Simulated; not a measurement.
**NbRh under changes of volume**

One of the cells (15.383 Å³/atom); the others are scaled copies at fixed shape and fractional positions:

```
Rh Nb
1.0
     2.84200    0.00000    0.00000
     0.00000    2.84200    0.00000
     0.00000    0.00000    3.80900
Rh Nb
1 1
Direct
  0.50000 0.50000 0.50000
  0.00000 0.00000 0.00000
```

| Property | Result |
| --- | --- |
| Program | unnamed code |
| Functional | PBEsol |
| Potentials or basis | all-electron LAPW, scalar-relativistic |
| Cutoff | 247 eV (chosen from the basis error) |
| Basis error allowed | 0.001 eV/atom |
| k mesh | 9 × 9 × 7 |
| Occupations | fermi-dirac, width 0.05 eV |
| Spin | no spin polarisation |

```tsv
volume (Å³/atom)	energy over the lowest point (meV/atom)	pressure (GPa)
14.460	39.96	15.9
14.767	15.61	9.6
15.075	2.68	4.0
15.383	0.00	-1.0
15.690	6.51	-5.6
15.998	21.27	-9.6
16.306	?	?
```

Q: What does the run at 16.306 Å³/atom give?

A: Energy over the lowest point 43.41 meV/atom; pressure -13.2 GPa.

Worked out: A Birch-Murnaghan fit of order 3 (a polynomial in V^(-2/3)) to the other rows has its minimum at 15.31 Å³/atom with B0 = V·E''(V) = 244 GPa and B' = 4.5 at fixed shape and positions, which overstates the stiffness. It gives 43.41 meV/atom at 16.306 Å³/atom, against the run's 43.41, and -dE/dV = -13.3 GPa, against -13.2.

Energies are extrapolated to zero smearing.

Run times: 7 timed runs behind this (PBEsol single point; inputs of 2 atoms) took 16 to 18 s of wall time each (median 17 s), on one thread of AMD EPYC 7R43 (Zen 3). Launch command: `dft run input.yaml --threads 1 --pin off --max-ram 3072MiB --backend cpu --events-out ev --progress --plain --runs-dir out`. The hosts were shared, and the program was a development build.
